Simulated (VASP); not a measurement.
The system is ScS.

```
CELL_PARAMETERS angstrom
0.00000 2.58300 2.58300
2.58300 0.00000 2.58300
2.58300 2.58300 0.00000
ATOMIC_POSITIONS crystal
Sc 0.50000 0.50000 0.50000
S 0.00000 0.00000 0.00000
```

| Item | Value |
| --- | --- |
| Program | VASP 6.6.1 |
| Task | relaxation of cell and atoms |
| Functional | PW91 |
| Potentials or basis | VASP PAW PBE potentials, release 64 (Sc_sv, S) |
| Cutoff | 600 eV |
| k mesh | 9 × 9 × 9 |
| Occupations | fermi-dirac, width 0.05 eV |
| Spin | no spin polarisation |

At the start: pressure 3.4 GPa; volume 17.23 Å³/atom.

Task: How do energy, volume and symmetry change on relaxing?

Result: Over 3 steps the energy falls by 5.9 meV/atom and the volume is 17.80 Å³/atom (+3.3 %); space group Fm-3m (No. 225, to 0.05 Å).

Step by step:
| step | energy change (eV) | largest force (eV/Å) | pressure (GPa) | volume (Å³) |
| --- | --- | --- | --- | --- |
| 1 | 0.0000 | 0.0000 | 3.44 | 34.47 |
| 2 | -0.0069 | 0.0000 | -2.03 | 36.35 |
| 3 | -0.0117 | 0.0000 | 0.00 | 35.59 |

Final structure:
```yaml
crystal:
  lattice:
    - [0.00000, 2.61079, 2.61079]
    - [2.61079, 0.00000, 2.61079]
    - [2.61079, 2.61079, 0.00000]
  atoms:
    - { symbol: Sc, position: [0.50000, 0.50000, 0.50000] }
    - { symbol: S, position: [0.00000, 0.00000, 0.00000] }
```

Caveat: the PAW data sets were made with another functional, which shifts forces and pressure a little.

Cost: the PW91 cell relaxation behind this (2 atoms in its input) took 22 s of wall time on one MPI rank of Intel Xeon 6975P-C (Granite Rapids). Launch command: `mpirun -np 1 vasp_std > vasp.out`. The host was shared with other jobs.
